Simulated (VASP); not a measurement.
# VASP 6.6.1 run: CuCl

INCAR

```
ENCUT = 520
LREAL = .FALSE.
GGA = PE
LASPH = .TRUE.
ISMEAR = -1
ISIF = 2
NBANDS = 16
ISYM = -1
NSW = 0
IBRION = -1
LWAVE = .FALSE.
EDIFF = 1E-7
PREC = Accurate
LCHARG = .FALSE.
SIGMA = 0.02
NELM = 120
```

KPOINTS

```
KPOINTS created by Atomic Simulation Environment
0
Gamma
4 4 4
0 0 0
```

POSCAR

```
Cu Cl
 1.0000000000000000
     1.9362730274051947    1.1179077535970008    3.1616189682000000
    -1.9362730274051947    1.1179077535970008    3.1616189682000000
     0.0000000000000000   -2.2358155071940016    3.1616189682000000
 Cu  Cl
   1   1
Cartesian
 -0.0000000000000001 -0.0000000000000001  9.4041231067958702
 -0.0000000000000000  0.0000000000000000  2.2907054565759313
```

The recommended PBE PAW datasets give the neutral cell 18 valence electrons.

Command

```
mpirun -np 1 vasp_std
```

OSZICAR

```
N       E                     dE             d eps       ncg     rms          rms(c)
DAV:   1     0.115990558495E+03    0.11599E+03   -0.84672E+03  2056   0.136E+03
DAV:   2     0.314814135694E+01   -0.11284E+03   -0.10249E+03  2224   0.265E+02
DAV:   3    -0.628733381111E+01   -0.94355E+01   -0.92991E+01  2672   0.791E+01
DAV:   4    -0.652099229135E+01   -0.23366E+00   -0.23345E+00  2512   0.121E+01
DAV:   5    -0.653007480637E+01   -0.90825E-02   -0.90813E-02  2936   0.261E+00    0.531E+00
DAV:   6    -0.641182855413E+01    0.11825E+00   -0.14952E+00  2648   0.308E+01    0.286E+00
DAV:   7    -0.632701713999E+01    0.84811E-01   -0.46940E-01  2088   0.177E+01    0.162E+00
DAV:   8    -0.632630202241E+01    0.71512E-03   -0.14714E-02  3168   0.108E+00    0.706E-01
DAV:   9    -0.632630740854E+01   -0.53861E-05   -0.31220E-03  2944   0.142E+00    0.572E-02
DAV:  10    -0.632637862573E+01   -0.71217E-04   -0.38930E-04  3440   0.366E-01    0.291E-02
DAV:  11    -0.632643690936E+01   -0.58284E-04   -0.98299E-05  2392   0.962E-02    0.995E-03
DAV:  12    -0.632643564652E+01    0.12628E-05   -0.42574E-06  3320   0.237E-02    0.477E-03
DAV:  13    -0.632643585271E+01   -0.20619E-06   -0.77599E-07  3304   0.142E-02    0.134E-03
DAV:  14    -0.632643591321E+01   -0.60500E-07   -0.65669E-08  2144   0.332E-03
   1 F= -.63264359E+01 E0= -.63264358E+01  d E =-.193662E-06
```

From OUTCAR

```
k-points           NKPTS =     64   k-points in BZ     NKDIM =     64   number of bands    NBANDS=     16

   NELECT =      18.0000    total number of electrons

   dimension x,y,z NGX =    30 NGY =   30 NGZ =   30
   dimension x,y,z NGXF=    60 NGYF=   60 NGZF=   60

  energy-cutoff  :      520.00
  volume of cell :       41.06
      direct lattice vectors                 reciprocal lattice vectors
     1.936273027  1.117907754  3.161618968     0.258228046  0.149088032  0.105431216
    -1.936273027  1.117907754  3.161618968    -0.258228046  0.149088032  0.105431216
     0.000000000 -2.235815507  3.161618968     0.000000000 -0.298176064  0.105431216

 k-points in reciprocal lattice and weights: KPOINTS created by Atomic Simulation Env
   0.00000000  0.00000000  0.00000000       0.016
   0.25000000  0.00000000  0.00000000       0.016
   0.50000000  0.00000000  0.00000000       0.016
  -0.25000000 -0.00000000  0.00000000       0.016
   0.00000000  0.25000000  0.00000000       0.016
   0.25000000  0.25000000  0.00000000       0.016
   0.50000000  0.25000000  0.00000000       0.016
  -0.25000000  0.25000000  0.00000000       0.016
   ...

 E-fermi :   3.8089

 k-point     1 :       0.0000    0.0000    0.0000
  band No.  band energies     occupation
      1     -13.2955      2.00000
      2      -1.2249      2.00000
      3      -1.2249      2.00000
      4      -1.2242      2.00000
      5       2.1905      2.00000
      6       2.1905      2.00000
      7       3.5603      1.99999
      8       3.5605      1.99999
      9       3.5605      1.99999
     10       4.0355      0.00002
     11      10.3040      0.00000
     12      10.3040      0.00000
     13      10.3053      0.00000
     14      15.2186      0.00000
     15      15.2186      0.00000
     16      16.0258      0.00000

 k-point     2 :       0.2500    0.0000    0.0000
  band No.  band energies     occupation
      1     -13.0994      2.00000
      2      -2.1312      2.00000
      3      -1.2178      2.00000
      4      -1.2174      2.00000
      5       2.1831      2.00000
      6       2.1831      2.00000
      7       2.7881      2.00000
      8       3.3266      2.00000
      9       3.3266      2.00000
     10       5.6648      0.00000
     11       9.5699      0.00000
     12      10.7865      0.00000
     13      10.7869      0.00000
     14      14.4631      0.00000
     15      14.4641      0.00000
     16      15.7263      0.00000

 k-point     3 :       0.5000    0.0000    0.0000
  band No.  band energies     occupation
      1     -12.8882      2.00000
      2      -2.8637      2.00000
      3      -1.2172      2.00000
      4      -1.2169      2.00000
      5       2.2569      2.00000
      6       2.2571      2.00000
      7       2.3060      2.00000
      8       3.0437      2.00000
      9       3.0441      2.00000
     10       6.3934      0.00000
     11      10.2067      0.00000
     12      10.7205      0.00000
     13      10.7208      0.00000
     14      15.3511      0.00000
     15      16.5118      0.00000
     16      16.5136      0.00000

 ...

  Total       -0.2831083     -0.2831142     -0.2825390      0.0000053      0.0000005      0.0000036
  in kB      -11.0466318    -11.0468600    -11.0244157      0.0002051      0.0000208      0.0001390
  external PRESSURE =     -11.0393025 kB  Pullay stress =       0.0000000 kB

 POSITION                                       TOTAL-FORCE (eV/Angst)
 -----------------------------------------------------------------------------------
      0.00000      0.00000      9.40412         0.000001      0.000001      0.000025
      0.00000      0.00000      2.29071        -0.000001     -0.000001     -0.000025
 -----------------------------------------------------------------------------------
    total drift:                                0.000003      0.000004      0.000042

  FREE ENERGIE OF THE ION-ELECTRON SYSTEM (eV)
  ---------------------------------------------------
  free  energy   TOTEN  =        -6.3264359132 eV

  energy  without entropy=       -6.3264357195  energy(sigma->0) =       -6.32643582
```

It converged. Results: gap between bands v and c on the k mesh 0.47 eV; least direct gap on the k mesh 0.47 eV; pressure -1.1 GPa. Band v is the last that the valence electrons fill when counted band by band, and c is the next.

These settings aren't sound, so the numbers aren't properties of the crystal.

On sound settings PBE gives a gap of 0.48 eV on its mesh and a pressure of -1.2 GPa for the intended cell.

The run took about 61 s on one core of a shared host (Intel Xeon Platinum 8488C) and held 0.19 GiB at most.
